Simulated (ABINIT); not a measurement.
# TaSe2 in ABINIT: notebook

The runs below take TaSe2 through relaxation of the atoms, single point, with PBE+D3(BJ), revPBE.

Program: ABINIT 10.8.3 (patched build). These are calculated values, not measurements. Logs are shortened: lines on timing, memory, paths and dates and some standing lists are left out, and cuts for length are marked. The log counts tension as positive stress, the text compression.

### Step 1. The structure

The cell holds a slab with vacuum, 6 atoms: a = 3.437 Å, b = 3.437 Å, c = 24.605 Å, α = 90.00°, β = 90.00°, γ = 120.00°.

### Step 2. Relaxation of the atoms, PBE+D3(BJ)

run.abi

```
pp_dirpath "./"
pseudos "Se.GGA_PBE-JTH.xml, Ta.GGA_PBE-JTH.xml"

acell 3.4370002976 3.4370002976 24.604995 Angstrom
rprim
     1.0000000000     0.0000000000     0.0000000000
    -0.5000000000     0.8660254038     0.0000000000
     0.0000000000     0.0000000000     1.0000000000
ntypat 2
znucl 34 73
natom 6
typat 1 2 1 1 2 1
xred
     0.0000000000     0.0000000000     0.3048161562
     0.6666666667     0.3333333333     0.3698774375
     0.3333333333     0.6666666667     0.4349387187
     0.6666666667     0.3333333333     0.5650612813
     0.3333333333     0.6666666667     0.6301225625
     0.0000000000     0.0000000000     0.6951838438
chkprim 0
chksymtnons 0
tolsym 1.0e-6

ecut 19.0
pawecutdg 38.0
pawxcdev 0
pawovlp -1

kptopt 1
ngkpt 9 9 1
nshiftk 1
shiftk 0.0 0.0 0.0

ixc 11
vdw_xc 7

nband 30
occopt 3
tsmear 0.05 eV

nstep 120
tolvrs 1.0e-9

iomode 3
prtwf 0
prtden 0
prteig 0
prtebands 0
enunit 1

ionmov 2
ntime 60
tolmxf 0.0002
```

Potentials or basis: JTH PAW PBE v2.0.

Run with:

```console
$ mpirun --bind-to none -np 4 abinit run.abi > log 2>&1
```

run.abo:

```text
.Version 10.8.3 of ABINIT
 Symmetries : space group P-3 m 1 (#164); Bravais hP (primitive hexag.)
================================================================================
 Values of the parameters that define the memory need of the present run
     intxc =       0    ionmov =       2      iscf =      17    lmnmax =      18
     lnmax =       6     mgfft =     192  mpssoang =       3    mqgrid =   12903
     natom =       6  nloc_mem =       2    nspden =       1   nspinor =       1
    nsppol =       1      nsym =      12    n1xccc =       1    ntypat =       2
    occopt =       3   xclevel =       2
       mpw =        6761          nfft =      139968          nkpt =          12
Pmy_natom=         2
 PAW method is used; the additional fine FFT grid is defined by:
   mgfftf=       270    nfftf =    432000
================================================================================
================================================================================

--------------------------------------------------------------------------------
------------- Echo of variables that govern the present computation ------------
--------------------------------------------------------------------------------
 -outvars: echo values of preprocessed input variables --------
            acell      6.4949892571E+00  6.4949892571E+00  4.6496701879E+01 Bohr
              amu      7.89600000E+01  1.80947900E+02
          chkprim           0
      chksymtnons           0
             ecut      1.90000000E+01 Hartree
           enunit           1
           ionmov           2
              ixc          11
         kptrlatt        9    0    0      0    9    0      0    0    1
          kptrlen      5.84549033E+01
            natom           6
            nband          30
            ngfft          27      27     192
          ngfftdg          40      40     270
             nkpt          12
            nstep         120
             nsym          12
            ntime          60
           ntypat           2
           occopt           3
        pawecutdg      3.80000000E+01 Hartree
          pawovlp     -1.0000000000E+00
         pawxcdev           0
           prtden           0
        prtebands           0
           prteig           0
            prtwf           0
            rprim      1.0000000000E+00  0.0000000000E+00  0.0000000000E+00
                      -5.0000000000E-01  8.6602540380E-01  0.0000000000E+00
                       0.0000000000E+00  0.0000000000E+00  1.0000000000E+00
          spgroup         164
           tolmxf      2.00000000E-04
           tolsym      1.00000000E-06
           tolvrs      1.00000000E-09
           tsmear      1.83746611E-03 Hartree
[... 1808 lines left out ...]
 -70.26862  -70.26862  -36.68159  -36.68159  -36.68159  -36.68159  -36.67777  -36.67774
 -16.28282  -16.09085  -15.19746  -14.95109   -7.98262   -7.29973   -4.59087   -4.44651
  -4.44651   -4.41994   -4.41994   -3.37040   -1.58003   -1.49268   -1.49268   -1.38598
  -1.38598   -1.19391   -1.19391   -1.18106   -1.18106   -1.02109
 prteigrs : prtvol=0 or 1, do not print more k-points.

--- !EnergyTerms
iteration_state     : {dtset: 1, itime: 13, icycle: 1, }
comment             : Components of total free energy in Hartree
kinetic             :  2.55699118188435E+01
hartree             :  4.82463358600145E+02
xc                  : -4.16234279258820E+01
Ewald energy        :  3.47212386689063E+02
psp_core            :  8.20042737318441E+00
local_psp           : -9.59487060109588E+02
PAW spherical_terms : -1.87615446427161E+01
VdWaals_dft_d       : -8.41436887196023E-02
internal            : -1.56510091885670E+02
'-kT*entropy'       : -1.29154854674735E-03
total_energy        : -1.56511383434217E+02
total_energy_eV     : -4.25889170652131E+03
...

--- !EnergyTermsDC
iteration_state     : {dtset: 1, itime: 13, icycle: 1, }
comment             : '"Double-counting" decomposition of free energy'
band_energy         : -3.55360750125233E+01
Ewald energy        :  3.47212386689063E+02
psp_core            :  8.20042737318441E+00
xc_dc               : -5.01676830023322E+02
PAW spherical_terms :  2.53741564196334E+01
VdWaals_dft_d       : -8.41436887196023E-02
internal            : -1.56510078242684E+02
'-kT*entropy'       : -1.29154854674735E-03
total_energy_dc     : -1.56511369791231E+02
total_energy_dc_eV  : -4.25889133527675E+03
...

--- !EnergyTermsWithPAWCore
iteration_state     : {dtset: 1, itime: 13, icycle: 1, }
comment             : 'Components of total free energy, including PAW core contributions'
Total energy        : -4.09304570324197E+04
Total energy DC     : -4.09304570187767E+04
Total energy (eV)   : -1.11377447553370E+06
Total energy DC (eV): -1.11377447516246E+06
...

 rms coord change=  1.6861E-03   atom, delta coord (reduced):
     1        0.000000000000      0.000000000000     -0.001563830288
     2       -0.000000000000      0.000000000000      0.001641263080
     3        0.000000000000      0.000000000000      0.004521758805
     4       -0.000000000000      0.000000000000     -0.004521758805
     5        0.000000000000      0.000000000000     -0.001641263080
     6        0.000000000000      0.000000000000      0.001563830288

 Cartesian components of stress tensor (hartree/bohr^3)
  sigma(1 1)=  1.84222631E-07  sigma(3 2)=  0.00000000E+00
  sigma(2 2)=  1.84222458E-07  sigma(3 1)=  0.00000000E+00
  sigma(3 3)= -2.45203453E-07  sigma(2 1)=  0.00000000E+00

-Cartesian components of stress tensor (GPa)         [Pressure= -1.2086E-03 GPa]
- sigma(1 1)=  5.42001694E-03  sigma(3 2)=  0.00000000E+00
- sigma(2 2)=  5.42001183E-03  sigma(3 1)=  0.00000000E+00
- sigma(3 3)= -7.21413464E-03  sigma(2 1)=  0.00000000E+00

== END DATASET(S) ==============================================================
================================================================================

 -outvars: echo values of variables after computation  --------
            acell      6.4949892571E+00  6.4949892571E+00  4.6496701879E+01 Bohr
           etotal     -1.5651136979E+02
            fcart     -2.7638179901E-29 -3.9892276514E-28 -6.0935255701E-05
                      -2.7638179901E-29 -2.7924593560E-29  9.9560053675E-06
                       1.3819089951E-28  7.9784553027E-29  1.0161135143E-05
                       1.3819089951E-28  7.9784553027E-29 -1.0161135143E-05
                      -2.7638179901E-29 -3.9892276514E-30 -9.9560053675E-06
                      -1.9346725931E-28  2.7126748029E-28  6.0935255701E-05
            rprim      1.0000000000E+00  0.0000000000E+00  0.0000000000E+00
                      -5.0000000000E-01  8.6602540380E-01  0.0000000000E+00
                       0.0000000000E+00  0.0000000000E+00  1.0000000000E+00
           strten      1.8422263131E-07  1.8422245781E-07 -2.4520345268E-07
                       0.0000000000E+00  0.0000000000E+00  0.0000000000E+00
           xangst     -1.6362763288E-16 -2.8341137368E-16  7.4615219628E+00
                       1.7185001488E+00  9.9217652353E-01  9.1412157702E+00
                       1.8101972348E-15  1.9843530471E+00  1.0812922852E+01
                       1.7185001488E+00  9.9217652353E-01  1.3792072148E+01
                       1.8101972348E-15  1.9843530471E+00  1.5463779230E+01
                      -1.6362763288E-16 -2.8341137368E-16  1.7143473037E+01
             xred     -9.5215373125E-17 -9.5215373124E-17  3.0325232591E-01
                       6.6666666667E-01  3.3333333333E-01  3.7151870058E-01
                       3.3333333333E-01  6.6666666667E-01  4.3946047750E-01
                       6.6666666667E-01  3.3333333333E-01  5.6053952250E-01
                       3.3333333333E-01  6.6666666667E-01  6.2848129942E-01
                      -9.5215373125E-17 -9.5215373125E-17  6.9674767409E-01
 Calculation completed.
```

Wall time 12 min (4 MPI ranks of Arm Neoverse V2, shared host); peak memory 0.88 GiB.

Results:

```
Free energy                                           : -4258.8913 eV
Energy gained by relaxing                             : 28.5 meV/atom
Ionic steps                                           : 13
Largest force after relaxing                          : 0.003 eV/Å
Band gap on the k mesh                                : none (metal or under the smearing width)
Valence electrons inside the program's atomic spheres : Se 4.00, 4.01; Ta 10.50
```

Forces on the atoms (eV/Å):
```
Se   0.000  0.000 -0.003
Ta   0.000  0.000  0.001
Se   0.000  0.000  0.001
Se   0.000  0.000 -0.001
Ta   0.000  0.000 -0.001
Se   0.000  0.000  0.003
```

The path:
```
step  energy change (eV)  largest force (eV/Å)  pressure (GPa)
   1              0.0000                1.1402            2.99
   2             -0.0487                0.9639            2.50
   3             -0.1689                0.0913            0.05
   4             -0.1695                0.0270           -0.09
   5             -0.1696                0.0227           -0.12
   6             -0.1696                0.0240           -0.14
   7             -0.1697                0.0412           -0.14
   8             -0.1698                0.0643           -0.12
   9             -0.1700                0.0863           -0.10
  10             -0.1704                0.0960           -0.05
  11             -0.1708                0.0719           -0.02
  12             -0.1711                0.0307           -0.02
  13             -0.1711                0.0031            0.00
```

Final structure:
```xyz
6
Lattice="3.4370 0.0000 0.0000 -1.7185 2.9765 0.0000 0.0000 0.0000 24.6050" Properties=species:S:1:pos:R:3 pbc="T T T"
Se    0.0000    0.0000    7.4615
Ta    1.7185    0.9922    9.1412
Se    0.0000    1.9844   10.8129
Se    1.7185    0.9922   13.7921
Ta    0.0000    1.9844   15.4638
Se    0.0000    0.0000   17.1435
```

Spin-orbit coupling is left out, which matters for the levels of Ta.

### Step 3. Single point, revPBE

run.abi

```
# Pseudopotentials
pp_dirpath "./"
pseudos "Se.GGA_PBE-JTH.xml, Ta.GGA_PBE-JTH.xml"

# Structure
acell 3*1.0
rprim
     6.4949892527     0.0000000000     0.0000000000
    -3.2474946264     5.6248256901     0.0000000000
     0.0000000000     0.0000000000    46.4967018478
ntypat 2
znucl 34 73
natom 6
typat 1 2 1 1 2 1
xred
     0.0000000000     0.0000000000     0.3048161562
     0.6666666667     0.3333333333     0.3698774375
     0.3333333333     0.6666666667     0.4349387187
     0.6666666667     0.3333333333     0.5650612813
     0.3333333333     0.6666666667     0.6301225625
     0.0000000000     0.0000000000     0.6951838438
chkprim 0
chksymtnons 0
tolsym 1.0e-6

# Plane-wave basis
ecut 19.0
pawecutdg 38.0
pawxcdev 0

# k points
kptopt 1
ngkpt 9 9 1
nshiftk 1
shiftk 0.0 0.0 0.0

# Exchange and correlation
ixc 14

# Bands and occupations
nband 30
occopt 3
tsmear 0.00183747

# SCF cycle
nstep 120
tolvrs 1.0e-9

# Output
iomode 3
prtwf 0
prtden 0
prteig 0
prtebands 0
enunit 1
prtvol 2
```

Potentials or basis: JTH PAW PBE v2.0.

Run with:

```console
$ mpirun --bind-to none -np 4 abinit run.abi > log 2>&1
```

run.abo:

```text
.Version 10.8.3 of ABINIT
 Symmetries : space group P-3 m 1 (#164); Bravais hP (primitive hexag.)
================================================================================
 Values of the parameters that define the memory need of the present run
     intxc =       0    ionmov =       0      iscf =      17    lmnmax =      18
     lnmax =       6     mgfft =     192  mpssoang =       3    mqgrid =   12903
     natom =       6  nloc_mem =       2    nspden =       1   nspinor =       1
    nsppol =       1      nsym =      12    n1xccc =       1    ntypat =       2
    occopt =       3   xclevel =       2
       mpw =        6761          nfft =      139968          nkpt =          12
Pmy_natom=         2
 PAW method is used; the additional fine FFT grid is defined by:
   mgfftf=       270    nfftf =    432000
================================================================================
================================================================================

--------------------------------------------------------------------------------
------------- Echo of variables that govern the present computation ------------
--------------------------------------------------------------------------------
 -outvars: echo values of preprocessed input variables --------
            acell      1.0000000000E+00  1.0000000000E+00  1.0000000000E+00 Bohr
              amu      7.89600000E+01  1.80947900E+02
          chkprim           0
      chksymtnons           0
             ecut      1.90000000E+01 Hartree
           enunit           1
              ixc          14
[... 425 lines left out ...]
- sigma(1 1)= -4.83426179E+00  sigma(3 2)=  0.00000000E+00
- sigma(2 2)= -4.83426178E+00  sigma(3 1)=  0.00000000E+00
- sigma(3 3)= -6.02584881E+00  sigma(2 1)=  1.21956240E-09

== END DATASET(S) ==============================================================
================================================================================

 -outvars: echo values of variables after computation  --------
            acell      1.0000000000E+00  1.0000000000E+00  1.0000000000E+00 Bohr
           etotal     -1.5612831668E+02
            fcart      1.3819089960E-29 -1.1568760197E-28 -2.6863072861E-02
                      -6.9095449800E-29 -7.9784553084E-29  3.8610844310E-04
                       9.6733629719E-29  1.2366605728E-28  2.2952442005E-02
                       1.3819089960E-29  7.5795325430E-29 -2.2952442005E-02
                      -6.9095449800E-29 -7.9784553084E-29 -3.8610844310E-04
                       1.3819089960E-29  7.5795325430E-29  2.6863072861E-02
            rprim      6.4949892527E+00  0.0000000000E+00  0.0000000000E+00
                      -3.2474946264E+00  5.6248256901E+00  0.0000000000E+00
                       0.0000000000E+00  0.0000000000E+00  4.6496701848E+01
           strten     -1.6431321838E-04 -1.6431321830E-04 -2.0481443819E-04
                       0.0000000000E+00  0.0000000000E+00  4.1452083329E-14
           xangst      0.0000000000E+00  0.0000000000E+00  7.4999999941E+00
                       1.7185001476E+00  9.9217652283E-01  9.1008324941E+00
                      -1.7639315494E-11  1.9843530457E+00  1.0701664992E+01
                       1.7185001476E+00  9.9217652283E-01  1.3903329992E+01
                      -1.7639315494E-11  1.9843530457E+00  1.5504162489E+01
                       0.0000000000E+00  0.0000000000E+00  1.7104994989E+01
             xred      0.0000000000E+00  0.0000000000E+00  3.0481615620E-01
                       6.6666666667E-01  3.3333333333E-01  3.6987743750E-01
                       3.3333333333E-01  6.6666666667E-01  4.3493871870E-01
                       6.6666666667E-01  3.3333333333E-01  5.6506128130E-01
                       3.3333333333E-01  6.6666666667E-01  6.3012256250E-01
                       0.0000000000E+00  0.0000000000E+00  6.9518384380E-01
 Calculation completed.
```

It took 77 s on 4 MPI ranks of Arm Neoverse V2, shared host; peak memory 0.88 GiB.

Results:

```yaml
Free_energy: -4248.4679 eV
Largest_force: 1.381 eV/Å
Band_gap_on_the_k_mesh: none (metal or under the smearing width)
Valence_electrons_inside_the_program's_atomic_spheres: Se 4.06; Ta 10.57
```

Forces on the atoms (eV/Å):
```
Se   0.000  0.000 -1.381
Ta   0.000  0.000  0.020
Se   0.000  0.000  1.180
Se   0.000  0.000 -1.180
Ta   0.000  0.000 -0.020
Se   0.000  0.000  1.381
```

Caveat: the PAW data sets were made with another functional, which shifts forces and pressure a little; the cell's inner coordinates are idealised or old, which leaves forces on the atoms.
